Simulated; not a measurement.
# Sensitivity of the gradients in Th4H15 to the input

This input was run with an electronic-structure code:

```yaml
crystal:
  lattice:
    - [-4.555, 4.555, 4.555]
    - [4.555, -4.555, 4.555]
    - [4.555, 4.555, -4.555]
  atoms:
    - { symbol: Th, position: [0.4132, 0.4132, 0.4132] }
    - { symbol: Th, position: [0.5868, 0.5, 0.0] }
    - { symbol: Th, position: [0.5, 0.0, 0.0868] }
    - { symbol: Th, position: [0.0, 0.5868, 0.5] }
    - { symbol: Th, position: [0.0868, 0.5, 0.0] }
    - { symbol: Th, position: [0.9132, 0.9132, 0.9132] }
    - { symbol: Th, position: [0.0, 0.0868, 0.5] }
    - { symbol: Th, position: [0.5, 0.0, 0.5868] }
    - { symbol: H, position: [0.25, 0.625, 0.375] }
    - { symbol: H, position: [0.375, 0.25, 0.625] }
    - { symbol: H, position: [0.75, 0.875, 0.125] }
    - { symbol: H, position: [0.125, 0.75, 0.875] }
    - { symbol: H, position: [0.625, 0.375, 0.25] }
    - { symbol: H, position: [0.875, 0.125, 0.75] }
    - { symbol: H, position: [0.6203, 0.7754, 0.5861] }
    - { symbol: H, position: [0.2246, 0.3107, 0.8449] }
    - { symbol: H, position: [0.6893, 0.0342, 0.9139] }
    - { symbol: H, position: [0.9658, 0.3797, 0.6551] }
    - { symbol: H, position: [0.8797, 0.4658, 0.1551] }
    - { symbol: H, position: [0.2754, 0.1203, 0.0861] }
    - { symbol: H, position: [0.8107, 0.7246, 0.3449] }
    - { symbol: H, position: [0.5342, 0.1893, 0.4139] }
    - { symbol: H, position: [0.5861, 0.6203, 0.7754] }
    - { symbol: H, position: [0.8449, 0.2246, 0.3107] }
    - { symbol: H, position: [0.9139, 0.6893, 0.0342] }
    - { symbol: H, position: [0.6551, 0.9658, 0.3797] }
    - { symbol: H, position: [0.1551, 0.8797, 0.4658] }
    - { symbol: H, position: [0.0861, 0.2754, 0.1203] }
    - { symbol: H, position: [0.3449, 0.8107, 0.7246] }
    - { symbol: H, position: [0.4139, 0.5342, 0.1893] }
    - { symbol: H, position: [0.3797, 0.6551, 0.9658] }
    - { symbol: H, position: [0.7754, 0.5861, 0.6203] }
    - { symbol: H, position: [0.3107, 0.8449, 0.2246] }
    - { symbol: H, position: [0.0342, 0.9139, 0.6893] }
    - { symbol: H, position: [0.1203, 0.0861, 0.2754] }
    - { symbol: H, position: [0.7246, 0.3449, 0.8107] }
    - { symbol: H, position: [0.1893, 0.4139, 0.5342] }
    - { symbol: H, position: [0.4658, 0.1551, 0.8797] }
kpoints:
  mp_grid: { grid: [5, 5, 5] }
scf:
  occupations: { method: fermi_dirac, width: 0.05 }
hamiltonian:
  xc: r2scan
  pseudopotentials: { kind: paw }
  hubbard: { sites: [{ species: Th, l: f, u_eff: 6.0 }], double_counting: fll }
output:
  forces: true
  stress: true
  populations: true
  efg:
    quadrupole_moments_barn: { H: 0.00285783 }
    contact_densities: true
```

```sh
dft run input.yaml --threads 1 --pin off --max-ram 3072MiB --backend cpu --events-out ev --progress --plain --runs-dir out
```

It converged. Of its output the block on the nuclei alone is shown, without the SCF iterations, energies, forces and stress (one atom of each set):

```
--- PAW observables at the nuclei: V_zz in 10²¹ V/m², potentials from the cell's mean, atoms counted from 1 ---
  atom   1  Th V_zz =    -2.478318   η = 0.0000   by run symmetry: allowed
            electrostatic potential = -20414.283316 V   contact ρ = 31061960.717799 e/Å³
  atom   9  H  V_zz =    +0.051210   η = 0.0000   by run symmetry: allowed   C_q = +0.0035 MHz
            electrostatic potential = -49.464791 V   contact ρ = 2.866673 e/Å³
  atom  15  H  V_zz =    -0.480257   η = 0.5445   by run symmetry: allowed   C_q = -0.0332 MHz
            electrostatic potential = -49.795408 V   contact ρ = 2.944631 e/Å³
```

Q: Can these gradients be trusted, and how do they compare with a run on standard settings?

A: As results of these settings, within the limits told below. Against the standard input the change is `hamiltonian.xc`: pbe → r2scan; `hamiltonian.hubbard`: not typed → {sites: [{species: Th, l: f, u_eff: 6.0}], double_counting: fll}. A site carries the number of its first atom; V_zz in 10²¹ V/m².

| site | V_zz standard | η standard | V_zz here | η here |
| --- | --- | --- | --- | --- |
| Th | -3.60 | 0.00 | -2.48 | 0.00 |
| H9 | 0.063 | 0.00 | 0.051 | 0.00 |
| H15 | -0.47 | 0.51 | -0.48 | 0.54 |

The largest change of V_zz is on Th, from -3.60 to -2.48. In per cent, |V_zz| changes by -31 on Th (all sites that start above 2). The cutoff that the program takes moves with it, from 420 to 500 eV. Its pressure is 4 GPa, against 0 GPa in the reference run. SCF iterations: 7 and 8. New warnings: filled band counts differ across k points.

On the reference run: The values hang on the deposited positions: relaxing the atoms moves V_zz on Th from -3.60 to -8.40. With no gap above 0.1 eV, as in a metal, the gradients converge slowly in k; expect changes of a tenth or more on a denser mesh. Spin–orbit coupling is left out, which shifts gradients on Th by tens of per cent.

Cost: 3 timed runs behind this (inputs of 38 atoms) took 31 s to 2.2 min of wall time each, on one thread of Intel Xeon 6975P-C (Granite Rapids). The hosts were shared, so the times are rough. The program was a development build.
